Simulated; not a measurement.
# Ga2AsP: how settings move the results

The task here is to estimate one member of a computed series from the others.

Computed with an electronic-structure code (DFT r2SCAN, scalar-relativistic, plane waves, PAW for the base; runs at other levels say so in their headings and inputs, unless a step's input says otherwise).

2 further runs of the same task are left out: 1 that didn't finish, 1 set aside as unsound or not needed.

## The structure to begin with

It takes space group R3m (No. 160, trigonal). The conventional cell has a = 3.930 Å, b = 3.930 Å, c = 19.252 Å, α = 90.00°, β = 90.00°, γ = 120.00°. Ga (site symmetry 3m) has 3 P at 2.39 Å and 1 As at 2.45 Å in its first shell of neighbours. Ga (site symmetry 3m) has 1 P at 2.36 Å and 3 As at 2.42 Å in its first shell of neighbours. Around P (site symmetry 3m) lie 4 Ga at 2.36 to 2.39 Å. Around As (site symmetry 3m) lie 4 Ga at 2.42 to 2.45 Å.

Structure file:

```
CELL_PARAMETERS angstrom
1.96511 1.13456 6.41726
-1.96511 1.13456 6.41726
0.00000 -2.26911 6.41726
ATOMIC_POSITIONS crystal
Ga 0.99756 0.99756 0.99756
Ga 0.50249 0.50249 0.50249
P 0.62502 0.62502 0.62502
As 0.12493 0.12493 0.12493
```

The structure comes from the Materials Project (structure only); it is used as listed.

## The base run, which the others are set against

Input file input.yaml:

```yaml
crystal:
  lattice:
    - [1.965109438, 1.134556463, 6.4172648725]
    - [-1.965109438, 1.134556463, 6.4172648725]
    - [0.0, -2.2691129261, 6.4172648725]
  atoms:
    - { symbol: Ga, position: [0.9975557, 0.9975557, 0.9975557] }
    - { symbol: Ga, position: [0.50249104, 0.50249104, 0.50249104] }
    - { symbol: P, position: [0.62501978, 0.62501978, 0.62501978] }
    - { symbol: As, position: [0.12493347, 0.12493347, 0.12493347] }
basis:
  ecutwfc: 500
kpoints:
  mp_grid: { grid: [12, 12, 12] }
hamiltonian:
  xc: r2scan
scf:
  occupations: { method: gaussian, width: 0.02 }
output:
  forces: true
  stress: true
  eigenvalues: true
  populations: true
  write_density: true
  write_potential: true
  elf: true
  volumetric_format: npy
```

It was run beforehand and gave: -3301.5509 eV/atom at zero smearing, pressure 0.02 GPa, largest force 0.017 eV/Å, gap on the mesh 1.46 eV, in 7 SCF cycles and 1.7 min.

Set-up of the first run:

Input file input.yaml:

```yaml
crystal:
  lattice:
    - [1.965109438, 1.134556463, 6.4172648725]
    - [-1.965109438, 1.134556463, 6.4172648725]
    - [0.0, -2.2691129261, 6.4172648725]
  atoms:
    - { symbol: Ga, position: [0.9975557, 0.9975557, 0.9975557] }
    - { symbol: Ga, position: [0.50249104, 0.50249104, 0.50249104] }
    - { symbol: P, position: [0.62501978, 0.62501978, 0.62501978] }
    - { symbol: As, position: [0.12493347, 0.12493347, 0.12493347] }
basis:
  ecutwfc: 420
kpoints:
  mp_grid: { grid: [12, 12, 12] }
hamiltonian:
  xc: lda
scf:
  occupations: { method: gaussian, width: 0.02 }
output:
  forces: true
  stress: true
  eigenvalues: true
```

On the command line:

```
dft run input.yaml --threads 1 --pin off --max-ram 2560MiB --backend cpu --events-out ev --progress --plain --runs-dir out
```

Among the steps run: Functional set to LDA; Functional set to PBE; Functional set to PBEsol; Functional: HSE06; Functional: PBE0.

One table of the session follows, with a row left open; its other results are not shown here.

It belongs to the step «The sweep of the functional side by side». 

| functional | gap on the mesh (eV) | largest force (eV/Å) |
| --- | --- | --- |
| r2SCAN | 1.46 | 0.017 |
| LDA | 0.80 | 0.009 |
| PBE | 1.00 | 0.038 |
| PBEsol | 0.93 | 0.025 |
| HSE06 | 1.86 | 0.027 |
| PBE0 | ? | ? |

**Question.** Estimate the row for PBE0.

The run gave: gap on the mesh (eV): 2.48; largest force (eV/Å): 0.025. In the column «gap on the mesh (eV)» it is the highest.

To keep in mind: Warnings in the runs' records: stress scf threshold loose, stress exchange threshold loose.

Wall times with 4 atoms in the input, where recorded: LDA single point, 36 s; PBEsol single point, 38 s; PBE single point, 44 s; r2SCAN single point, 4.2 min; PBE0 single point, 4.8 min; HSE06 single point, 6 min; r2SCAN single point with spin-orbit coupling, 8.8 min. They ran on one thread of Intel Xeon at 2.5 GHz (Skylake/Cascade Lake) or virtual AMD Turin (Zen 5). This isn't a like-for-like benchmark. The hosts were shared with other jobs. The program was a development build.
